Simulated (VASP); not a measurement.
## ZrTiN2 under changes of volume

One of the cells (11.347 Å³/atom); the others are scaled copies at fixed shape and fractional positions:

```xyz
4
Lattice="3.1797 0.0000 0.0000 0.0000 3.1797 0.0000 0.0000 0.0000 4.4892" Properties=species:S:1:pos:R:3 pbc="T T T"
Zr    0.0000    0.0000    0.0000
Ti    1.5898    1.5898    2.2446
N     1.5898    1.5898    0.0000
N     0.0000    0.0000    2.2446
```

The cell comes from a database or a generator and needn't be the stable form of this composition.

| Quantity | Value |
| --- | --- |
| Program | VASP 6.6.1 |
| Functional | PBE |
| Potentials or basis | VASP PAW PBE potentials, release 64 (Zr_sv, Ti_sv, N) |
| Cutoff | 520 eV |
| k mesh | 8 × 8 × 6 |
| Occupations | fermi-dirac, width 0.05 eV |
| Spin | no spin polarisation |

```csv
volume (Å³/atom),energy over the lowest point (meV/atom),pressure (GPa)
10.457,24.81,15.1
10.679,8.18,8.7
10.902,0.00,2.9
11.347,5.65,-6.9
11.569,?,?
11.792,35.90,-14.8
```

Task: What does the run at 11.569 Å³/atom give?

Result: Energy over the lowest point 18.01 meV/atom; pressure -11.1 GPa.

Worked out: A Birch-Murnaghan fit of order 3 (a polynomial in V^(-2/3)) to the other rows has its minimum at 11.03 Å³/atom with B0 = V·E''(V) = 255 GPa and B' = 4.3 at fixed shape and positions, which overstates the stiffness. It gives 17.99 meV/atom at 11.569 Å³/atom, against the run's 18.01, and -dE/dV = -11.0 GPa, against -11.1.

Energies are extrapolated to zero smearing.

Timing: 6 timed runs behind this (PBE equation of state; inputs of 4 atoms) needed 93 s to 2.3 min of wall time each (median 1.9 min), on one MPI rank of AMD EPYC 7R43 (Zen 3). Launch command: `mpirun -np 1 vasp_std > vasp.out`. The hosts were shared, so the times are rough.
